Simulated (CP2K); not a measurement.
The system is GaGeTe.

```
Te Ge Ga
1.0
     4.07217    0.00000    0.00000
    -2.03608    3.52660    0.00000
    -2.03608   -1.17553   12.00491
Te Ge Ga
2 2 2
Direct
  0.77273 0.88637 0.65910
  0.22727 0.11363 0.34090
  0.35553 0.67776 0.03329
  0.64447 0.32224 0.96671
  0.49081 0.74541 0.23622
  0.50919 0.25459 0.76378
```

The cell is a database's computed one.

Base run:

```yaml
Program: CP2K 2026.2
Functional: PBEsol
Potentials_or_basis: POTENTIAL_UZH Te GTH-PBE0-q6, Ge GTH-PBE0-q4, Ga GTH-PBE0-q13; DZVP-MOLOPT-SR-GTH basis
Density_cutoff: 6123 eV
k_mesh: 8 × 8 × 8
Occupations: fermi-dirac, width 0.05 eV
Spin: no spin polarisation
```

Its results: band gap on the k mesh 0.27 eV, direct; pressure 1.1 GPa; largest force 0.266 eV/Å.

After a change of settings the same cell gave: band gap on the k mesh 0.33 eV, direct; pressure -0.5 GPa; largest force 0.165 eV/Å. Which change was it?
A. potentials or basis from POTENTIAL_UZH Te GTH-PBE0-q6, Ge GTH-PBE0-q4, Ga GTH-PBE0-q13; DZVP-MOLOPT-SR-GTH basis to GTH_POTENTIALS Te GTH-BLYP-q6, Ge GTH-BLYP-q4, Ga GTH-BLYP-q13; DZVP-MOLOPT-SR-GTH basis; potentials from Te GTH-PBE0-q6 of POTENTIAL_UZH, Ge GTH-PBE0-q4 of POTENTIAL_UZH, Ga GTH-PBE0-q13 of POTENTIAL_UZH to Te GTH-BLYP-q6 of GTH_POTENTIALS, Ge GTH-BLYP-q4 of GTH_POTENTIALS, Ga GTH-BLYP-q13 of GTH_POTENTIALS
B. potentials or basis from POTENTIAL_UZH Te GTH-PBE0-q6, Ge GTH-PBE0-q4, Ga GTH-PBE0-q13; DZVP-MOLOPT-SR-GTH basis to POTENTIAL_UZH Te GTH-SCAN-q6, Ge GTH-SCAN-q4, Ga GTH-SCAN-q13; DZVP-MOLOPT-SR-GTH basis; potentials from Te GTH-PBE0-q6 of POTENTIAL_UZH, Ge GTH-PBE0-q4 of POTENTIAL_UZH, Ga GTH-PBE0-q13 of POTENTIAL_UZH to Te GTH-SCAN-q6 of POTENTIAL_UZH, Ge GTH-SCAN-q4 of POTENTIAL_UZH, Ga GTH-SCAN-q13 of POTENTIAL_UZH
C. potentials or basis from POTENTIAL_UZH Te GTH-PBE0-q6, Ge GTH-PBE0-q4, Ga GTH-PBE0-q13; DZVP-MOLOPT-SR-GTH basis to GTH_POTENTIALS Te GTH-PBE-q6, Ge GTH-PBE-q4, Ga GTH-PBE-q13; DZVP-MOLOPT-SR-GTH basis; potentials from Te GTH-PBE0-q6 of POTENTIAL_UZH, Ge GTH-PBE0-q4 of POTENTIAL_UZH, Ga GTH-PBE0-q13 of POTENTIAL_UZH to Te GTH-PBE-q6 of GTH_POTENTIALS, Ge GTH-PBE-q4 of GTH_POTENTIALS, Ga GTH-PBE-q13 of GTH_POTENTIALS

B.

Caveats: the potentials were made for another functional, which shifts forces and pressure; spin-orbit coupling is left out, which moves the levels of the heavy elements; this functional lacks dispersion, which binds the layers, so the pressure and a relaxed spacing across them are unreliable; the basis of atomic orbitals isn't converged, which shifts pressures, moduli and gaps.

Cost: 5 timed runs behind this (PBEsol single point; inputs of 6 atoms) took 25 to 27 s of wall time each (median 26 s), on 4 MPI ranks of Arm Neoverse V1. Launch command: `OMP_NUM_THREADS=1 mpirun -n 4 cp2k.psmp -i gagete_scf.inp -o gagete_scf.out`. The hosts were shared with other jobs.
